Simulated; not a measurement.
The system is BaAs2Rh2.

```
Ba Rh As
1.0
    -2.03061    2.03061    6.53015
     2.03061   -2.03061    6.53015
     2.03061    2.03061   -6.53015
Ba Rh As
1 2 2
Direct
  0.00000 0.00000 0.00000
  0.25000 0.75000 0.50000
  0.75000 0.25000 0.50000
  0.64524 0.64524 0.00000
  0.35476 0.35476 0.00000
```

The cell is a database's computed one.

Base run:

* Program: an electronic-structure code
* Functional: revPBE
* Potentials or basis: built-in PAW
* Cutoff: 420 eV (not typed: the program's choice for these potentials)
* k mesh: 9 × 9 × 9
* Occupations: fermi-dirac, width 0.05 eV
* Spin: no spin polarisation

Its results: band gap on the k mesh none (metal or under the smearing width); pressure 3.2 GPa; largest force 0.462 eV/Å.

Q: After a change of settings the same cell gave: band gap on the k mesh none (metal or under the smearing width); pressure -0.6 GPa; largest force 0.012 eV/Å. Which change was it?
A. functional from revPBE to BLYP
B. functional from revPBE to PBE; occupations from fermi-dirac, width 0.05 eV to gaussian, width 0.012 eV
C. functional from revPBE to r2SCAN; cutoff from 420 eV (not typed: the program's choice for these potentials) to 500 eV (not typed: the program's choice for these potentials)

A: C.

Caveats: spin-orbit coupling is left out, which moves the levels of the heavy elements; the PAW data sets come from PBE, with cores solved anew for the run's functional, which leaves a small shift of forces and pressure.

Wall time of the runs with 5 atoms in the input: PBE single point (3 runs), 4.2 to 4.3 s each; BLYP band structure, 8 s; revPBE band structure, 12 s; r2SCAN band structure, 17 s. They ran on 2 threads of AMD EPYC 9R45 (Zen 5). Launch command: `dft run input.yaml --threads 2 --pin off --max-ram 5632MiB --backend cpu --events-out ev --progress --plain --runs-dir out`. This isn't a like-for-like benchmark. The hosts were shared with other jobs. The program was a development build.
